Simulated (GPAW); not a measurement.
NbRh:

```xyz
2
Lattice="2.8420 0.0000 0.0000 0.0000 2.8420 0.0000 0.0000 0.0000 3.8090" Properties=species:S:1:pos:R:3 pbc="T T T"
Rh    1.4210    1.4210    1.9045
Nb    0.0000    0.0000    0.0000
```

```yaml
Program: GPAW 26.7.0
Task: relaxation of cell and atoms
Functional: revPBE
Potentials_or_basis: the program's PAW data sets (release 1.2.1) made for this functional
Cutoff: 600 eV
Basis: pw
k_mesh: 9 × 9 × 7
Occupations: fermi-dirac, width 0.05 eV
Spin: no spin polarisation
```

At the start: pressure 10.2 GPa; volume 15.38 Å³/atom.

Question: How do energy, volume and symmetry change on relaxing?

Answer: Over 20 steps the energy falls by 22.4 meV/atom and the volume is 16.06 Å³/atom (+4.4 %); space group P4/mmm (No. 123, to 0.05 Å).

Step by step:
| step | energy change (eV) | largest force (eV/Å) | pressure (GPa) | volume (Å³) |
| --- | --- | --- | --- | --- |
| 1 | 0.0000 | 0.0000 | 10.24 | 30.77 |
| 2 | -0.0246 | 0.0000 | 6.55 | 31.22 |
| 3 | -0.0433 | 0.0000 | 0.96 | 31.99 |
| 4 | -0.0352 | 0.0000 | -4.23 | 32.81 |
| 5 | -0.0366 | 0.0000 | -3.92 | 32.75 |
| 6 | -0.0389 | 0.0000 | -3.31 | 32.65 |
| 7 | -0.0415 | 0.0000 | -2.44 | 32.51 |
| 8 | -0.0436 | 0.0000 | -1.37 | 32.34 |
| 9 | -0.0446 | 0.0000 | -0.16 | 32.15 |
| 10 | -0.0442 | 0.0000 | 1.03 | 31.97 |
| 11 | -0.0442 | 0.0000 | 1.01 | 31.97 |
| 12 | -0.0442 | 0.0000 | 0.97 | 31.98 |
| 13 | -0.0443 | 0.0000 | 0.91 | 31.99 |
| 14 | -0.0444 | 0.0000 | 0.83 | 32.00 |
| 15 | -0.0444 | 0.0000 | 0.73 | 32.01 |
| 16 | -0.0445 | 0.0000 | 0.62 | 32.03 |
| 17 | -0.0446 | 0.0000 | 0.50 | 32.05 |
| 18 | -0.0446 | 0.0000 | 0.35 | 32.07 |
| 19 | -0.0447 | 0.0000 | 0.18 | 32.09 |
| 20 | -0.0447 | 0.0000 | -0.01 | 32.12 |

Final structure:
```cif
data_structure
_symmetry_space_group_name_H-M 'P 1'
_symmetry_Int_Tables_number 1
_cell_length_a 2.8715
_cell_length_b 2.8715
_cell_length_c 3.8958
_cell_angle_alpha 90.000
_cell_angle_beta 90.000
_cell_angle_gamma 90.000
_cell_volume 32.12
loop_
_atom_site_label
_atom_site_type_symbol
_atom_site_fract_x
_atom_site_fract_y
_atom_site_fract_z
_atom_site_occupancy
Rh1 Rh 0.50000 0.50000 0.50000 1
Nb1 Nb 0.00000 0.00000 0.00000 1
```

Caveat: the real-space grid changes only in steps as the cell moves.

Time and hardware: the revPBE cell relaxation behind this (2 atoms in its input) took 7.7 min (wall time) on one thread of Arm Neoverse V2. The host was shared with other jobs, which can slow a run.
